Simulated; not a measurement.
Where the states of BaGe₂ lie

```
CELL_PARAMETERS angstrom
-2.37750 2.37750 7.36550
2.37750 -2.37750 7.36550
2.37750 2.37750 -7.36550
ATOMIC_POSITIONS crystal
Ba 0.00000 0.00000 0.00000
Ba 0.75000 0.25000 0.50000
Ge 0.41500 0.41500 0.00000
Ge 0.16500 0.66500 0.50000
Ge 0.33500 0.83500 0.50000
Ge 0.58500 0.58500 0.00000
```

The cell is COD entry 7221211, as deposited and not checked against the literature; nothing was relaxed.

Spin–orbit coupling is left out, though it moves levels of the heavy atoms by tenths of an eV or more.

Level of theory: DFT, PBE, all-electron LAPW, scalar-relativistic.

Settings: a Γ-centred 10×10×10 k mesh, Fermi–Dirac smearing of 0.03 eV, basis error target 1 meV/atom, no spin polarisation.

States per eV and cell, averaged over 0.6 eV, from -13.0 to 4.2 eV, with energies (bin centres) from the Fermi level; empty bins are left out. 

| E (eV) | total |
| --- | --- |
| -12.8 | 18.76 |
| -10.4 | 0.42 |
| -9.8 | 2.33 |
| -9.2 | 2.13 |
| -8.6 | 1.76 |
| -8.0 | 1.09 |
| -7.4 | 1.62 |
| -6.8 | 0.79 |
| -6.2 | 0.87 |
| -5.6 | 1.49 |
| -5.0 | 0.58 |
| -4.4 | 0.20 |
| -3.8 | 0.04 |
| -3.2 | 2.89 |
| -2.6 | 3.57 |
| -2.0 | 2.63 |
| -1.4 | 3.20 |
| -0.8 | 5.50 |
| -0.2 | 2.61 |
| 0.4 | 2.04 |
| 1.0 | 2.33 |
| 1.6 | 2.90 |
| 2.2 | 3.55 |
| 2.8 | 3.71 |
| 3.4 | 5.76 |
| 4.0 | 5.85 |

The run behind this (6 atoms in its input) took 6.2 min of wall time on 2 threads (processor not recorded). Launch command: `dft run input.yaml --threads 2 --pin off --max-ram 6144MiB --backend cpu --events-out ev --progress --plain --runs-dir out`. The program was a development build.
